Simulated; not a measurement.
# CdSe (F-43m): settings compared, part 2 of 2

The steps go on from the part before.

### 4 Relaxation of cell and atoms, rPW86-PBE+rVV10

input.yaml reads:

```yaml
crystal:
  lattice:
    - [0.0, 3.0702711986, 3.0702711986]
    - [3.0702711986, 0.0, 3.0702711986]
    - [3.0702711986, 3.0702711986, 0.0]
  atoms:
    - { symbol: Cd, position: [0.0, 0.0, 0.0] }
    - { symbol: Se, position: [0.25, 0.25, 0.25] }
hamiltonian:
  xc: { exchange: rpw86, correlation: pbe }
  pseudopotentials: { kind: paw }
  dispersion: rvv10
kpoints:
  mp_grid: { grid: [8, 8, 8] }
scf:
  occupations: { method: fermi_dirac, width: 0.05 }
output:
  forces: true
  stress: true
relax:
  f_tol: 0.01
  max_steps: 40
  cell: { stress_tol: 0.05 }
```

Potentials or basis: built-in PAW.

Command:

```sh
$ dft run input.yaml --threads 2 --pin off --max-ram 5120MiB --backend cpu --events-out ev --progress --plain --runs-dir out
```

The log of the run:

```text
Warning: RAYON_NUM_THREADS=2 ignored (pool sized by the plan → 2); use --threads N
Engine: dft, aarch64-unknown-linux-gnu
Pseudopotentials: kind: paw
Pseudopotential: Cd, paw, valence charge 20, recommended cutoff 420 eV (normal), Cd.paw
Pseudopotential: Se, paw, valence charge 16, recommended cutoff 420 eV (normal), Se.paw
Functional definition: unnamed
  exchange = rpw86_x
  correlation = pbe_c + rvv10(6.3, 0.0093)
Crystal: 2 atoms, lattice volume = 57.884 Å³
Basis set: ecut = 420 eV, 1139 PW (Γ), exchange–correlation on 72×72×72 points (8 copies of the dense FFT grid, shifted against one another)
Bands: 22, of which v1, the nominal top of the filled ones, is band 18 counted from 1 (17 counted from 0)
Symmetry: 24 space group operations
Space group: F-43m (ITA 216), of the structure as read, at distance tolerance 3.9e-5 Å
k-points: 29 of 512 (time reversal used)
Non-local potential: Cd, projectors of the file, l = 0: 3, l = 1: 2, l = 2: 2, l = 3: 1
Non-local potential: Se, projectors of the file, l = 0: 2, l = 1: 2, l = 2: 3, l = 3: 1
PAW form: soft (Blöchl's): semilocal exchange-correlation on the pseudo side does not see the compensation charge
rVV10 density: all electrons in the spheres
PAW frozen core: Cd, regenerated for the run's functional, and the local potential with it (the file was generated under x = pbe(κ = 0.804, μ = 0.2195149727645171), c = pbe(β = 0.06672455060314922))
PAW frozen core: Se, regenerated for the run's functional, and the local potential with it (the file was generated under x = pbe(κ = 0.804, μ = 0.2195149727645171), c = pbe(β = 0.06672455060314922))
PAW one-centre angular grid: Cd, 590 points (default); XC on 96 Gauss nodes
PAW one-centre angular grid: Se, 590 points (default); XC on 64 Gauss nodes
Initial density: superposition of atomic densities (neutral atoms: chi_scale 0, normalization atom), corrected by the library's trained network
Initial wavefunctions: pseudopotential atomic-orbital guess
Functional: x = rpw86, c = pbe(β = 0.06672455060314922) + rvv10(b = 6.3, C = 0.0093)
SCF iter   1: F=—  HF=-13797.497842 eV  |F-HF|=—  |Δ(HF+E_count)|=         —  Δρ=6.06e-3  dr2=2.40e-2  ethr=1.77e-3  ⟨swp⟩=6.0  Hψ=2735  notcnv=0
preconditioner: auto → none  [insulator: Δε(μ)=0.203 eV  Ē_g=11.786 eV  σ=0.050 eV  W_gap=0.70  n_scr=14 (ndim 8)  ℏωp=20.7 eV  f_vac=0.214  D(μ)=0.03/eV (n_scr^D=0)  ε∞_Penn≈4.1]
SCF iter   2: F=—  HF=-13797.488733 eV  |F-HF|=—  |Δ(HF+E_count)|=   9.11e-3  Δρ=2.02e-3  dr2=1.45e-3  ethr=6.67e-5  ⟨swp⟩=2.3  Hψ=1406  notcnv=0
SCF iter   3: F=—  HF=-13797.488443 eV  |F-HF|=—  |Δ(HF+E_count)|=   2.91e-4  Δρ=8.31e-4  dr2=2.60e-4  ethr=4.04e-6  ⟨swp⟩=2.0  Hψ=899  notcnv=0
SCF iter   4: F=—  HF=-13797.488431 eV  |F-HF|=—  |Δ(HF+E_count)|=   1.11e-5  Δρ=3.18e-4  dr2=5.30e-5  ethr=7.23e-7  ⟨swp⟩=2.0  Hψ=882  notcnv=0
SCF iter   5: F=—  HF=-13797.488431 eV  |F-HF|=—  |Δ(HF+E_count)|=   3.37e-7  Δρ=7.17e-5  dr2=1.81e-6  ethr=1.47e-7  ⟨swp⟩=2.4  Hψ=787  notcnv=0
SCF iter   6: F=-13797.488431 eV  HF=-13797.488431 eV  |F-HF|=2.76e-8  |Δ(HF+E_count)|=   2.21e-7  Δρ=1.28e-5  dr2=3.90e-8  ethr=2.78e-10  ⟨swp⟩=3.0  Hψ=2460  notcnv=0
SCF 1 converged in 6 iterations: F = -13797.488431 eV  dr2 = 3.90e-8
relax step   1: F+E_penalty+E_count = -13797.48843138 eV  Δ(F+E_penalty+E_count) = +0.000e0 eV  max|allowed force component| = 9.714e-17 eV/Å  Δτ_max = 0.0000 Å  P = +1.600 GPa  Ω = 57.884 Å³  (6 SCF iters, dr2 threshold 1.00e-7 eV, accepted)
Crystal: 2 atoms, lattice volume = 60.395 Å³
Basis set: ecut = 420 eV, 1243 PW (Γ), exchange–correlation on 72×72×72 points (8 copies of the dense FFT grid, shifted against one another)
rVV10 density: all electrons in the spheres
Initial density: handed on by an earlier stage of this run
Initial wavefunctions: those handed on with the density
iter 1 solved again at ethr=3.50e-6 eV; its pass at ethr=3.10e-3 eV (dr2=1.26e-3 eV) is discarded
SCF iter   1: F=—  HF=-13797.495952 eV  |F-HF|=—  |Δ(HF+E_count)|=         —  Δρ=1.16e-3  dr2=1.15e-3  ethr=3.50e-6  ⟨swp⟩=2.3  Hψ=3712  notcnv=0
preconditioner: auto → none  [insulator: Δε(μ)=0.194 eV  Ē_g=11.653 eV  σ=0.050 eV  W_gap=0.67  n_scr=14 (ndim 8)  ℏωp=20.3 eV  f_vac=0.214  D(μ)=0.04/eV (n_scr^D=0)  ε∞_Penn≈4.0]
SCF iter   2: F=—  HF=-13797.495587 eV  |F-HF|=—  |Δ(HF+E_count)|=   3.65e-4  Δρ=7.12e-4  dr2=1.95e-4  ethr=3.19e-6  ⟨swp⟩=2.0  Hψ=872  notcnv=0
SCF iter   3: F=—  HF=-13797.495538 eV  |F-HF|=—  |Δ(HF+E_count)|=   4.82e-5  Δρ=2.22e-4  dr2=3.12e-5  ethr=5.40e-7  ⟨swp⟩=2.0  Hψ=871  notcnv=0
SCF iter   4: F=—  HF=-13797.495534 eV  |F-HF|=—  |Δ(HF+E_count)|=   4.52e-6  Δρ=3.49e-5  dr2=4.15e-7  ethr=8.67e-8  ⟨swp⟩=2.0  Hψ=900  notcnv=0
SCF iter   5: F=-13797.495534 eV  HF=-13797.495534 eV  |F-HF|=7.26e-8  |Δ(HF+E_count)|=   1.67e-7  Δρ=1.54e-5  dr2=1.01e-7  ethr=5.56e-10  ⟨swp⟩=4.2  Hψ=2328  notcnv=0
SCF 2 converged in 5 iterations: F = -13797.495534 eV  dr2 = 1.01e-7
relax step   2: F+E_penalty+E_count = -13797.49553399 eV  Δ(F+E_penalty+E_count) = -7.103e-3 eV  max|allowed force component| = 2.486e-17 eV/Å  Δτ_max = 0.0000 Å  P = -0.464 GPa  Ω = 60.395 Å³  energy of the carried Pulay correction = -1.149e-3 eV  (5 SCF iters, dr2 threshold 2.00e-7 eV, accepted)
Crystal: 2 atoms, lattice volume = 59.812 Å³
Basis set: ecut = 420 eV, 1211 PW (Γ), exchange–correlation on 72×72×72 points (8 copies of the dense FFT grid, shifted against one another)
rVV10 density: all electrons in the spheres
iter 1 solved again at ethr=4.86e-7 eV; its pass at ethr=3.10e-3 eV (dr2=1.75e-4 eV) is discarded
SCF iter   1: F=—  HF=-13797.496717 eV  |F-HF|=—  |Δ(HF+E_count)|=         —  Δρ=2.57e-4  dr2=5.92e-5  ethr=4.86e-7  ⟨swp⟩=2.0  Hψ=3313  notcnv=0
preconditioner: auto → none  [insulator: Δε(μ)=0.210 eV  Ē_g=11.727 eV  σ=0.050 eV  W_gap=0.71  n_scr=14 (ndim 8)  ℏωp=20.4 eV  f_vac=0.203  D(μ)=0.03/eV (n_scr^D=0)  ε∞_Penn≈4.0]
SCF iter   2: F=—  HF=-13797.496699 eV  |F-HF|=—  |Δ(HF+E_count)|=   1.85e-5  Δρ=1.62e-4  dr2=9.74e-6  ethr=1.64e-7  ⟨swp⟩=2.0  Hψ=871  notcnv=0
SCF iter   3: F=—  HF=-13797.496697 eV  |F-HF|=—  |Δ(HF+E_count)|=   2.16e-6  Δρ=4.87e-5  dr2=1.52e-6  ethr=2.71e-8  ⟨swp⟩=2.0  Hψ=888  notcnv=0
SCF iter   4: F=-13797.496696 eV  HF=-13797.496696 eV  |F-HF|=2.52e-9  |Δ(HF+E_count)|=   2.57e-7  Δρ=7.89e-6  dr2=2.21e-8  ethr=5.56e-10  ⟨swp⟩=3.0  Hψ=2584  notcnv=0
SCF 3 converged in 4 iterations: F = -13797.496696 eV  dr2 = 2.21e-8
relax step   3: F+E_penalty+E_count = -13797.49669627 eV  Δ(F+E_penalty+E_count) = -1.162e-3 eV  max|allowed force component| = 5.262e-17 eV/Å  Δτ_max = 0.0000 Å  P = -0.028 GPa  Ω = 59.812 Å³  energy of the carried Pulay correction = -8.891e-4 eV  (4 SCF iters, dr2 threshold 2.00e-7 eV, accepted)
rVV10 density: all electrons in the spheres
Initial wavefunctions: pseudopotential atomic-orbital guess (no wavefunctions were taken with the density)
iter 1 solved again at ethr=9.69e-8 eV; its pass at ethr=3.10e-3 eV (dr2=3.49e-5 eV) is discarded
SCF iter   1: F=—  HF=-13797.497550 eV  |F-HF|=—  |Δ(HF+E_count)|=         —  Δρ=1.55e-4  dr2=1.14e-6  ethr=9.69e-8  ⟨swp⟩=3.0  Hψ=4291  notcnv=0
preconditioner: auto → none  [insulator: Δε(μ)=0.210 eV  Ē_g=11.721 eV  σ=0.050 eV  W_gap=0.71  n_scr=14 (ndim 8)  ℏωp=20.4 eV  f_vac=0.205  D(μ)=0.03/eV (n_scr^D=0)  ε∞_Penn≈4.0]
SCF iter   2: F=—  HF=-13797.497576 eV  |F-HF|=—  |Δ(HF+E_count)|=   2.58e-5  Δρ=7.42e-5  dr2=3.10e-7  ethr=3.18e-9  ⟨swp⟩=2.0  Hψ=1161  notcnv=0
SCF iter   3: F=—  HF=-13797.497584 eV  |F-HF|=—  |Δ(HF+E_count)|=   8.25e-6  Δρ=2.40e-5  dr2=6.64e-8  ethr=8.62e-10  ⟨swp⟩=2.0  Hψ=894  notcnv=0
SCF iter   4: F=—  HF=-13797.497585 eV  |F-HF|=—  |Δ(HF+E_count)|=   7.41e-7  Δρ=4.48e-6  dr2=2.82e-9  ethr=1.84e-10  ⟨swp⟩=2.0  Hψ=1138  notcnv=0
SCF iter   5: F=—  HF=-13797.497585 eV  |F-HF|=—  |Δ(HF+E_count)|=   2.75e-8  Δρ=1.53e-6  dr2=2.20e-10  ethr=7.83e-12  ⟨swp⟩=2.0  Hψ=900  notcnv=0
SCF iter   6: F=-13797.497585 eV  HF=-13797.497585 eV  |F-HF|=4.91e-11  |Δ(HF+E_count)|=   3.91e-9  Δρ=2.10e-7  dr2=7.14e-12  ethr=1.00e-12  ⟨swp⟩=4.0  Hψ=2835  notcnv=0
SCF 4 converged in 6 iterations: F = -13797.497585 eV  dr2 = 7.14e-12
relax step   4: F+E_penalty+E_count = -13797.49758463 eV  Δ(F+E_penalty+E_count) = -8.884e-4 eV  max|allowed force component| = 6.187e-17 eV/Å  Δτ_max = 0.0000 Å  P = -0.034 GPa  Ω = 59.812 Å³  stress off target by 3.35e-2 GPa  SCF on the basis re-selected at this cell (its energy is not comparable with the rows above)  (6 SCF iters)
basis re-selected at this cell: Δ(F+E_penalty+E_count) = -8.884e-4 eV, ΔP = -0.006 GPa vs the last step (what re-selecting the basis moved, of the pressure what is left beyond the Pulay correction that the steps carried, after the strain that the cell walked since its last selection, with what the two solves' SCF thresholds leave and, on support functions, any second-order correction that the steps lacked; it is no measure of the basis error at this ecutwfc). This SCF's stress stands 3.35e-2 GPa from its target on what of the cell is left free (relax.cell.stress_tol is 5.00e-2 GPa) and its largest allowed force component is 6.19e-17 eV/Å (relax.f_tol is 1.00e-2 eV/Å): within both
SCF converged after 6 iterations
Free energy (F): -13797.497585 eV
Harris-Foulkes:  -13797.497585 eV  (|F-HF|=4.91e-11)
Internal energy: -13797.497234 eV  (E = F + TS)
E sigma→0 (E₀):  -13797.497409 eV
Entropy (-TS):   -0.000350 eV (-0.175 meV/atom)
Fermi energy:    6.786027 eV
--- Per-component energies (eV) ---
  E_band       = -915.708319
  E_kinetic    = 623.170926
  E_local      = -6501.980089  (includes V_loc(G=0)·N_el)
  E_nonlocal   = -571.627519
  E_hartree    = 3086.560748
  E_xc         = -275.358661
  E_vxc        = -317.908177  (∫ρ·V_xc dr)
  E_paw        = -6073.934775  (= ΣΔE_a)
  E_vpaw       = -320.484568  (= ΣTr[D̂ρ^β])
  E_aug_tail   = -0.000470  (compensation charges beyond the density's cutoff)
  E_ewald      = -4083.448538
  E_core_change = -0.878856  (= ΣΔE_core)
  E_smearing   = -0.000350  (= −TS)
  E_closure    = 0.000000  (closes the sum)
  Σ components = -13797.497585   (vs F -13797.497585, Δ=0.00e0)
--- Forces (eV/Å), atoms counted from 1 ---
  atom   1  Cd    -0.00000000    -0.00000000    -0.00000000
  atom   2  Se     0.00000000     0.00000000     0.00000000
  max |Σ_I F_I| component: 6.13e-17 eV/Å
--- Stress (GPa, compression-positive) ---
       -0.033504       0.000000      -0.000000
        0.000000      -0.033504       0.000000
       -0.000000       0.000000      -0.033504
  P = ⅓ Tr σ = -0.0335 GPa (-0.335 kbar)
--- Relaxed structure (3 steps of the walk, 3 accepted, 1 SCFs on fresh bases) ---
  F+E_penalty+E_count = -13797.49758463 eV   max|allowed force component| = 6.187e-17 eV/Å   (the final SCF, on the basis selected at the relaxed cell)
  cell:  # Å, volume = 59.8120 Å³
    - [1.961718232664802e-33, 3.1039839422290836, 3.1039839422290836]
    - [3.1039839422290836, 5.6303860963496265e-33, 3.1039839422290836]
    - [3.1039839422290836, 3.1039839422290836, 4.6877422702639425e-33]
  atoms:
    - { symbol: Cd, position: [-7.991328268288182e-34, 6.3316411218080526e-34, 1.0395914370275142e-33] }
    - { symbol: Se, position: [0.24999999999999997, 0.24999999999999997, 0.24999999999999997] }
```

It took 7.7 s on 2 threads of Arm Neoverse V1, shared host; peak memory 0.41 GiB.

What came out:

| Property | Result |
| --- | --- |
| Free energy | -13797.4976 eV |
| Relaxed volume | 29.91 Å³/atom |
| Relaxed cell | a = 4.390 Å, b = 4.390 Å, c = 4.390 Å, α = 60.00°, β = 60.00°, γ = 60.00° |
| Space group after relaxing (to 0.05 Å) | F-43m (No. 216) |
| Energy gained by relaxing | 4.6 meV/atom |
| Ionic steps | 4 |
| Pressure after relaxing | 0.0 GPa |

The path:
| step | energy change (eV) | largest force (eV/Å) | volume (Å³) |
| --- | --- | --- | --- |
| 1 | 0.0000 | 0.0000 | 57.88 |
| 2 | -0.0071 | 0.0000 | 60.40 |
| 3 | -0.0083 | 0.0000 | 59.81 |
| 4 | -0.0092 | 0.0000 | 59.81 |

Final structure:
```
CELL_PARAMETERS angstrom
0.00000 3.10398 3.10398
3.10398 0.00000 3.10398
3.10398 3.10398 0.00000
ATOMIC_POSITIONS crystal
Cd 0.00000 0.00000 0.00000
Se 0.25000 0.25000 0.25000
```

Caveat: the plane-wave basis is chosen anew once the cell has moved, so the energies of steps on either side of that aren't comparable; the PAW data sets come from PBE, with cores solved anew for the run's functional, which leaves a small shift of forces and pressure.

### 5 Relaxation of cell and atoms, exchange-only PBE

input.yaml, as its differences from that of step 4:

```diff
@@ -9,5 +9,4 @@
 hamiltonian:
-  xc: { exchange: rpw86, correlation: pbe }
+  xc: { exchange: pbe, correlation: none }
   pseudopotentials: { kind: paw }
-  dispersion: rvv10
 kpoints:
```

Potentials or basis: built-in PAW.

Command:

```sh
$ dft run input.yaml --threads 2 --pin off --max-ram 5120MiB --backend cpu --events-out ev --progress --plain --runs-dir out
```

The log of the run:

```text
Warning: RAYON_NUM_THREADS=2 ignored (pool sized by the plan → 2); use --threads N
Engine: dft, aarch64-unknown-linux-gnu
Pseudopotentials: kind: paw
Pseudopotential: Cd, paw, valence charge 20, recommended cutoff 420 eV (normal), Cd.paw
Pseudopotential: Se, paw, valence charge 16, recommended cutoff 420 eV (normal), Se.paw
Functional definition: unnamed
  exchange = pbe_x
  correlation = 0
Crystal: 2 atoms, lattice volume = 57.884 Å³
Basis set: ecut = 420 eV, 1139 PW (Γ), exchange–correlation on 60×60×60 points (8 copies of the dense FFT grid, shifted against one another)
Bands: 22, of which v1, the nominal top of the filled ones, is band 18 counted from 1 (17 counted from 0)
Symmetry: 24 space group operations
Space group: F-43m (ITA 216), of the structure as read, at distance tolerance 3.9e-5 Å
k-points: 29 of 512 (time reversal used)
Non-local potential: Cd, projectors of the file, l = 0: 3, l = 1: 2, l = 2: 2, l = 3: 1
Non-local potential: Se, projectors of the file, l = 0: 2, l = 1: 2, l = 2: 3, l = 3: 1
PAW form: soft (Blöchl's): semilocal exchange-correlation on the pseudo side does not see the compensation charge
PAW frozen core: Cd, regenerated for the run's functional, and the local potential with it (the file was generated under x = pbe(κ = 0.804, μ = 0.2195149727645171), c = pbe(β = 0.06672455060314922))
PAW frozen core: Se, regenerated for the run's functional, and the local potential with it (the file was generated under x = pbe(κ = 0.804, μ = 0.2195149727645171), c = pbe(β = 0.06672455060314922))
PAW one-centre angular grid: Cd, 590 points (default); XC on 64 Gauss nodes
PAW one-centre angular grid: Se, 590 points (default); XC on 64 Gauss nodes
Initial density: superposition of atomic densities (neutral atoms: chi_scale 0, normalization atom), corrected by the library's trained network
Initial wavefunctions: pseudopotential atomic-orbital guess
Functional: x = pbe(κ = 0.804, μ = 0.2195149727645171), c = none
SCF iter   1: F=—  HF=-13609.528122 eV  |F-HF|=—  |Δ(HF+E_count)|=         —  Δρ=7.88e-3  dr2=2.50e-2  ethr=1.77e-3  ⟨swp⟩=6.0  Hψ=2718  notcnv=0
preconditioner: auto → none  [insulator: Δε(μ)=0.497 eV  Ē_g=11.890 eV  σ=0.050 eV  W_gap=0.98  n_scr=14 (ndim 8)  ℏωp=20.7 eV  f_vac=0.215  D(μ)=0.00/eV (n_scr^D=0)  ε∞_Penn≈4.0]
SCF iter   2: F=—  HF=-13609.518459 eV  |F-HF|=—  |Δ(HF+E_count)|=   9.66e-3  Δρ=2.10e-3  dr2=2.20e-3  ethr=6.94e-5  ⟨swp⟩=2.1  Hψ=1506  notcnv=0
SCF iter   3: F=—  HF=-13609.517807 eV  |F-HF|=—  |Δ(HF+E_count)|=   6.51e-4  Δρ=7.22e-4  dr2=1.37e-4  ethr=6.12e-6  ⟨swp⟩=2.0  Hψ=1103  notcnv=0
SCF iter   4: F=—  HF=-13609.517847 eV  |F-HF|=—  |Δ(HF+E_count)|=   3.95e-5  Δρ=2.62e-4  dr2=1.96e-5  ethr=3.81e-7  ⟨swp⟩=2.9  Hψ=893  notcnv=0
[... 51 lines left out ...]
SCF iter   6: F=—  HF=-13609.806248 eV  |F-HF|=—  |Δ(HF+E_count)|=   7.02e-6  Δρ=6.28e-6  dr2=4.51e-9  ethr=6.65e-10  ⟨swp⟩=2.0  Hψ=1132  notcnv=0
SCF iter   7: F=—  HF=-13609.806249 eV  |F-HF|=—  |Δ(HF+E_count)|=   1.14e-6  Δρ=4.35e-7  dr2=7.08e-11  ethr=1.25e-11  ⟨swp⟩=2.0  Hψ=901  notcnv=0
SCF iter   8: F=-13609.806249 eV  HF=-13609.806249 eV  |F-HF|=1.67e-10  |Δ(HF+E_count)|=   3.34e-9  Δρ=9.76e-8  dr2=5.11e-12  ethr=1.00e-12  ⟨swp⟩=6.0  Hψ=2650  notcnv=0
SCF 5 converged in 8 iterations: F = -13609.806249 eV  dr2 = 5.11e-12
relax step   5: F+E_penalty+E_count = -13609.80624892 eV  Δ(F+E_penalty+E_count) = -1.662e-3 eV  max|allowed force component| = 5.782e-17 eV/Å  Δτ_max = 0.0000 Å  P = +0.038 GPa  Ω = 70.509 Å³  stress off target by 3.82e-2 GPa  SCF on the basis re-selected at this cell (its energy is not comparable with the rows above)  (8 SCF iters)
basis re-selected at this cell: Δ(F+E_penalty+E_count) = -1.662e-3 eV, ΔP = -0.001 GPa vs the last step (what re-selecting the basis moved, of the pressure what is left beyond the Pulay correction that the steps carried, after the strain that the cell walked since its last selection, with what the two solves' SCF thresholds leave and, on support functions, any second-order correction that the steps lacked; it is no measure of the basis error at this ecutwfc). The dense FFT grid was sized anew with the basis: this SCF ran on 32×32×32 points, the steps before it on 30×30×30, so part of this shift can come from that change (see relax.cell in the input reference). This SCF's stress stands 3.82e-2 GPa from its target on what of the cell is left free (relax.cell.stress_tol is 5.00e-2 GPa) and its largest allowed force component is 5.78e-17 eV/Å (relax.f_tol is 1.00e-2 eV/Å): within both
SCF converged after 8 iterations
Free energy (F): -13609.806249 eV
Harris-Foulkes:  -13609.806249 eV  (|F-HF|=1.67e-10)
Internal energy: -13609.805475 eV  (E = F + TS)
E sigma→0 (E₀):  -13609.805862 eV
Entropy (-TS):   -0.000774 eV (-0.387 meV/atom)
Fermi energy:    6.099051 eV
--- Per-component energies (eV) ---
  E_band       = -925.175313
  E_kinetic    = 620.225123
  E_local      = -6870.180698  (includes V_loc(G=0)·N_el)
  E_nonlocal   = -574.307913
  E_hartree    = 3239.767960
  E_xc         = -256.385383
  E_vxc        = -290.641953  (∫ρ·V_xc dr)
  E_paw        = -5903.844621  (= ΣΔE_a)
  E_vpaw       = -289.805136  (= ΣTr[D̂ρ^β])
  E_aug_tail   = -0.000565  (compensation charges beyond the density's cutoff)
  E_ewald      = -3865.523772
  E_core_change = 0.444394  (= ΣΔE_core)
  E_smearing   = -0.000774  (= −TS)
  E_closure    = 0.000000  (closes the sum)
  Σ components = -13609.806249   (vs F -13609.806249, Δ=0.00e0)
--- Forces (eV/Å), atoms counted from 1 ---
  atom   1  Cd     0.00000000    -0.00000000    -0.00000000
  atom   2  Se     0.00000000     0.00000000     0.00000000
  max |Σ_I F_I| component: 5.09e-17 eV/Å
--- Stress (GPa, compression-positive) ---
        0.038222      -0.000000      -0.000000
       -0.000000       0.038222       0.000000
       -0.000000       0.000000       0.038222
  P = ⅓ Tr σ = 0.0382 GPa (0.382 kbar)
--- Relaxed structure (4 steps of the walk, 4 accepted, 1 SCFs on fresh bases) ---
  F+E_penalty+E_count = -13609.80624892 eV   max|allowed force component| = 5.782e-17 eV/Å   (the final SCF, on the basis selected at the relaxed cell)
  cell:  # Å, volume = 70.5090 Å³
    - [3.770575304342736e-33, 3.2789757448778505, 3.2789757448778505]
    - [3.2789757448778505, 7.56662746884995e-33, 3.2789757448778505]
    - [3.2789757448778505, 3.2789757448778505, 5.171802613389023e-33]
  atoms:
    - { symbol: Cd, position: [-4.057739047102993e-34, 6.357777927264433e-34, 8.278833128308364e-34] }
    - { symbol: Se, position: [0.25, 0.25, 0.25] }
```

Wall time 7.9 s (2 threads of Arm Neoverse V1, shared host); peak memory 0.38 GiB.

Results:

- Free energy: -13609.8062 eV
- Relaxed volume: 35.25 Å³/atom
- Relaxed cell: a = 4.637 Å, b = 4.637 Å, c = 4.637 Å, α = 60.00°, β = 60.00°, γ = 60.00°
- Space group after relaxing (to 0.05 Å): F-43m (No. 216)
- Energy gained by relaxing: 144.2 meV/atom
- Ionic steps: 5
- Pressure after relaxing: 0.0 GPa

The path:
```csv
step,energy change (eV),largest force (eV/Å),volume (Å³)
1,0.0000,0.0000,57.88
2,-0.2671,0.0000,66.77
3,-0.2853,0.0000,69.47
4,-0.2867,0.0000,70.51
5,-0.2884,0.0000,70.51
```

Final structure:
```
CELL_PARAMETERS angstrom
0.00000 3.27898 3.27898
3.27898 0.00000 3.27898
3.27898 3.27898 0.00000
ATOMIC_POSITIONS crystal
Cd 0.00000 0.00000 0.00000
Se 0.25000 0.25000 0.25000
```

Caveat: the volume moved by over 15 %; the plane-wave basis is chosen anew once the cell has moved, so the energies of steps on either side of that aren't comparable; the PAW data sets come from PBE, with cores solved anew for the run's functional, which leaves a small shift of forces and pressure.

### 6 The runs side by side

```csv
level,gap on the mesh (eV),pressure (GPa),relaxed volume (Å³/atom)
LDA,0.40,0.0,27.11
RPBE+D4,0.75,0.0,28.57
rPW86-PBE+rVV10,-,0.0,29.91
exchange-only PBE,-,0.0,35.25
```

Alike in all rows: task relaxation of cell and atoms; potentials or basis built-in PAW; no spin polarisation; cell relaxed; k mesh 8 × 8 × 8; cutoff (eV) 420; smearing fermi-dirac 0.05 eV.

Caveats: the plane-wave basis is chosen anew once the cell has moved, so the energies of steps on either side of that aren't comparable; the PAW data sets come from PBE, with cores solved anew for the run's functional, which leaves a small shift of forces and pressure; the volume moved by over 15 % (some runs).

Total energies depend on the potentials used, so only differences within one code and one set of settings carry meaning.
